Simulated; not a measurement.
CaF₂: what symmetry allows forces and stress to be

```
CELL_PARAMETERS angstrom
3.79389 0.22497 0.03067
0.22497 3.79389 -0.03067
0.02473 -0.02473 3.19118
ATOMIC_POSITIONS crystal
Ca 0.00032 0.00032 0.50000
F 0.02260 0.47708 0.99312
F 0.47708 0.02260 0.00688
```

Theory: DFT PBE, scalar-relativistic, plane waves, PAW.

Plane waves to 420 eV, a k mesh through Γ of 6×6×8 on the computed 3-atom cell and Gaussian smearing (0.02 eV); no spin polarisation.

This distorted cell has space group C2, with 2 operations.

Problem. Without a calculation: in which directions can each atom feel a force?

Solution. A force must be left unchanged by every operation that keeps its atom in place, so it lies in the space that those operations leave fixed. Atoms that the group maps onto each other feel forces of one size.
```csv
atom,site symmetry,operations at the site,equivalent to atom,allowed force (Cartesian)
Ca1,2,2,1,"along (0.71, 0.71, 0.00)"
F2,1,1,2,any direction
F3,1,1,2,any direction
```

That leaves 4 independent force components of 9, tied by 1 condition that the forces sum to zero, so 3 remain. A relaxation in this cell that keeps the symmetry moves the atoms in these directions alone.

Problem. And the stress tensor?

Solution. It must be invariant under the point group, which leaves 4 independent components: xx = yy. Further linear relations between components hold in this frame.

Problem. Do the computed values obey this?

Solution. Yes. Forces (eV/Å):
```
Ca1  0.007  0.007  0.000
F2  -0.893  0.886 -0.041
F3   0.886 -0.893  0.041
```

Stress (GPa, compression positive, xx yy zz yz xz xy): -0.53 -0.53 -10.26 -0.14 0.14 -7.00. The program imposes the same operations on density, forces and stress, so this confirms the analysis and is no independent test of the calculation.

This form isn't the usual stable structure of the compound.

Run time: the PBE single point behind this (3 atoms in its input) took 13 s (wall time) on one thread (processor not recorded). Launch command: `dft run input.yaml --threads 1 --pin off --max-ram 1331MiB --backend cpu --events-out ev --progress --plain --runs-dir out`. The program was a development build.
